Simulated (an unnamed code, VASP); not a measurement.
This is a calculation of CdTe for VASP 6.6.1.

The input INCAR:

```
SYSTEM = CdTe
  PREC = Accurate
  ENCUT = 520
  EDIFF = 1E-7
  ISMEAR = -1
  SIGMA = 0.05
  LREAL = .FALSE.
  LASPH = .TRUE.
  NELM = 80
  ALGO = Normal
  ISIF = 2
  LWAVE = .FALSE.
  LCHARG = .FALSE.
  GGA = PS
  NBANDS = 26
```

KPOINTS

```
Automatic mesh
0
G
  7 7 4
  0 0 0
```

Contents of POSCAR:

```
CdTe
1.0
    4.6332671542      0.0000000000      0.0000000000
   -2.3166335771      4.0125270580      0.0000000000
    0.0000000000      0.0000000000      7.6024321800
Te Cd
2 2
Direct
    0.6666666667      0.3333333333      0.8746354400
    0.3333333333      0.6666666667      0.3746354400
    0.6666666667      0.3333333333      0.5003645600
    0.3333333333      0.6666666667      0.0003645600
```

Potentials or basis: VASP PAW PBE potentials, release 64 (Te, Cd).

Run with:

```sh
$ cat potpaw_PBE.64/Te/POTCAR potpaw_PBE.64/Cd/POTCAR > POTCAR
$ mpirun -np 1 vasp_std > vasp.out
```

Task: Translate it to the unnamed code. Potentials there: unnamed-code PAW.

Result: As run (the cutoff follows the program's own potentials):

The input input.yaml:

```yaml
crystal:
  lattice:
    - [4.6332671542, 0.0, 0.0]
    - [-2.3166335771, 4.012527058, 0.0]
    - [0.0, 0.0, 7.60243218]
  atoms:
    - { symbol: Te, position: [0.6666666667, 0.3333333333, 0.87463544] }
    - { symbol: Te, position: [0.3333333333, 0.6666666667, 0.37463544] }
    - { symbol: Cd, position: [0.6666666667, 0.3333333333, 0.50036456] }
    - { symbol: Cd, position: [0.3333333333, 0.6666666667, 0.00036456] }
hamiltonian:
  xc: pbesol
  pseudopotentials: { kind: paw }
kpoints:
  mp_grid: { grid: [7, 7, 4] }
scf:
  occupations: { method: fermi_dirac, width: 0.05 }
output:
  forces: true
  stress: true
  eigenvalues: true
```

Potentials or basis: unnamed-code PAW.

Launch:

```console
$ dft run input.yaml --threads 1 --pin off --max-ram 3584MiB --backend cpu --events-out ev --progress --plain --runs-dir out
```

Both were run:

|  | VASP | unnamed code | unnamed code less VASP |
| --- | --- | --- | --- |
| gap on the k mesh at the Fermi level (eV) | 0.59 | 0.59 | 0.000 |
| least direct gap on the mesh (eV) | 0.59 | 0.59 | 0.000 |
| pressure (GPa) | -1.1 | -1.3 | -0.13 |
| rms of the force components (eV/Å) | 0.003 | 0.003 | +0.0007 |

Atom by atom the forces differ by 0.001 eV/Å (rms over components). With one functional, cell and mesh, what is left measures potentials, basis and numerics. The two sets of potentials don't hold the same shells in valence.

Caveats: spin-orbit coupling is left out, which moves the levels of the heavy elements; the PAW data sets were made with another functional, which shifts forces and pressure a little (VASP); odd divisions of the mesh miss points on the zone boundary, where band edges often lie, so the gap on the mesh can be too wide (unnamed code); the PAW data sets come from PBE, with cores solved anew for the run's functional, which leaves a small shift of forces and pressure (unnamed code). A hybrid or GW would open this gap; PBEsol tends to underestimate it.

Run times:

|  | VASP | unnamed code |
| --- | --- | --- |
| wall time | not given | 9.9 s |
| run on | 1 core | 1 thread |
| processor | Intel Xeon Platinum 8259CL (Skylake/Cascade Lake) | Intel Xeon at 2.3 GHz |
| launch command | `mpirun -np 1 vasp_std > vasp.out` | `dft run input.yaml --threads 1 --pin off --max-ram 3584MiB --backend cpu --events-out ev --progress --plain --runs-dir out` |

Each run was timed once on a host shared with other jobs, which can slow it. A run may also have computed things that aren't shown. The unnamed code was a development build.
